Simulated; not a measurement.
Pressure against volume: CuI

```yaml
crystal:
  lattice:
    - [0.00000, 3.03150, 3.03150]
    - [3.03150, 0.00000, 3.03150]
    - [3.03150, 3.03150, 0.00000]
  atoms:
    - { symbol: Cu, position: [0.75000, 0.75000, 0.75000] }
    - { symbol: I, position: [0.00000, 0.00000, 0.00000] }
```

The cell is COD entry 9004456, as deposited and not checked against the literature; nothing was relaxed. It differs from other determinations.

No spin–orbit coupling, which matters for the heavy atoms here.

Levels of theory: DFT, PBE, all-electron LAPW, scalar-relativistic; DFT, PBE, PAW with the program's default frozen-core files, scalar-relativistic.

For LAPW: a Γ-centred 9×9×9 k mesh, Fermi–Dirac smearing of 0.03 eV, basis error target 1 meV/atom, no spin polarisation. PAW takes a cutoff of 420 eV at this cell. The runs share mesh, smearing and spin set-up. Plane-wave (PAW) pressures include the program's estimate of the Pulay term.

The cell above is scaled evenly, with fractional coordinates and shape held.

| V/V(cell) | V (Å³/atom) | P, LAPW (GPa) | P, PAW (GPa) | gap on the k mesh, LAPW (eV) |
| --- | --- | --- | --- | --- |
| 0.9600 | 26.745 | ? | ? | ? |
| 0.9800 | 27.302 | 1.19 | 1.18 | 1.18 |
| 1.0000 | 27.859 | 0.32 | 0.31 | 1.12 |
| 1.0200 | 28.417 | -0.44 | -0.45 | 1.07 |
| 1.0400 | 28.974 | -1.12 | -1.13 | 1.02 |

Q: Fill in the row V/V(cell) = 0.9600.

A: P, LAPW (GPa) = 2.17, P, PAW (GPa) = 2.16, gap on the k mesh, LAPW (eV) = 1.23.

Q: What do Birch–Murnaghan fits to the pressures give?

A: LAPW: V0 = 28.09 Å³/atom, B0 = 39 GPa, B0′ = 5.2; PAW: V0 = 28.08 Å³/atom, B0 = 39 GPa, B0′ = 5.2.

PAW's V0 lies -0.03 % from the all-electron value and its B0 0.1 %. Symmetry fixes shape and coordinates here, so this is the relaxed modulus.

Cost: 9 timed runs behind this (inputs of 2 atoms) took 4.8 to 27 s of wall time each (median 18 s), on one thread of Arm Neoverse V2. Launch command: `dft run input.yaml --threads 1 --pin off --max-ram 2048MiB --backend cpu --events-out ev --progress --plain --runs-dir out`. The hosts were shared, and the program was a development build.
